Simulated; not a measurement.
## Field gradients of NaLaMgWO6 from run to run

Cell of run 1: a COD entry, taken as it stands.

Space group C2/m (No. 12); a = 7.8074, b = 7.8158, c = 7.8977 Å, β = 90.14°.

| site | Wyckoff | site symmetry | x | y | z |
| --- | --- | --- | --- | --- | --- |
| Na | 4h | 2 | 0.5000 | 0.7430 | 0.5000 |
| La | 4g | 2 | 0.5000 | 0.7494 | 0.0000 |
| Mg | 4i | m | 0.7480 | 0.0000 | 0.7450 |
| W | 4i | m | 0.2489 | 0.0000 | 0.7331 |
| O9 | 4i | m | 0.7010 | 0.0000 | 0.4920 |
| O11 | 4i | m | 0.7860 | 0.0000 | 0.9980 |
| O13 | 4i | m | 0.4960 | 0.0000 | 0.7900 |
| O15 | 4i | m | 0.0050 | 0.0000 | 0.7060 |
| O17 | 8j | 1 | 0.2500 | 0.7590 | 0.7670 |

One atom of each set is listed; the run and its k-mesh use a cell of 20 atoms with edges of 5.52, 5.52, 7.90 Å.

Relaxed positions (PBE, cell held):

Na (0.5000, 0.7494, 0.5000)
La (0.5000, 0.7473, 0.0000)
Mg (0.7481, 0.0000, 0.7451)
W (0.2480, 0.0000, 0.7332)
O9 (0.6959, 0.0000, 0.4911)
O11 (0.8056, 0.0000, 0.0061)
O13 (0.4903, 0.0000, 0.8097)
O15 (0.0099, 0.0000, 0.7032)
O17 (0.2518, 0.7581, 0.7681)

All runs are DFT with the program (plane waves and PAW, scalar-relativistic unless spin–orbit coupling is named, Γ-centred meshes, Fermi–Dirac smearing where given) in this cell.

Run 1: PBE, atoms as given; 420 eV, 4×4×3 k-points, smearing 0.02 eV.
Run 2: PBE, atoms relaxed; 420 eV, 4×4×3 k-points, smearing 0.02 eV.
Run 3: r2SCAN, at the relaxed atoms; 500 eV, 4×4×3 k-points, smearing 0.02 eV.
Run 4: PBE, gradients read without the response of the cores, at the relaxed atoms; 420 eV, 4×4×3 k-points, smearing 0.02 eV.

```csv
run,La V_zz (η),W V_zz (η),O11 V_zz (η),O13 V_zz (η)
1,5.82 (0.91),-13.88 (0.87),-1.60 (0.92),1.19 (0.89)
2,-14.77 (0.40),8.84 (0.42),2.28 (0.16),1.89 (0.49)
3,?,?,?,?
4,-14.35 (0.40),8.73 (0.46),2.35 (0.16),1.96 (0.48)
```

V_zz in 10²¹ V/m²; 4 of the 9 sets of like atoms are followed.

(1) Estimate the row of run 3.

Answers

(1) La: -14.82 (0.38); W: 9.28 (0.42); O11: 2.45 (0.17); O13: 2.06 (0.41). It lies nearest to run 2, from whose tensors on these sites it differs by 0.47 at most (largest principal value of the difference, on W). Taken one at a time, the positions of the atoms (as given or relaxed) move the tensors on these sites by up to 9.22 (largest principal value of the change, on La), the functional (r2SCAN with its higher cutoff) by 0.47 (W), the response of the cores by 0.42 (La). On some sites the largest principal value moves to another axis from run to run, and the sign of V_zz can flip with it.

Without spin–orbit coupling the gradients at and beside W can be off by some per cent, at some sites by more. In runs 1, 3 the atoms aren't at the calculated equilibrium (largest force 1.2, 0.42 eV/Å).

Time and hardware: 4 timed runs behind this (inputs of 20 atoms) needed 13 to 57 s of wall time each, on one thread of AMD EPYC 9R45 (Zen 5). Launch command: `dft run input.yaml --threads 1 --pin off --max-ram 3072MiB --backend cpu --events-out ev --progress --plain --runs-dir out`. The hosts were shared with other jobs. The program was a development build.
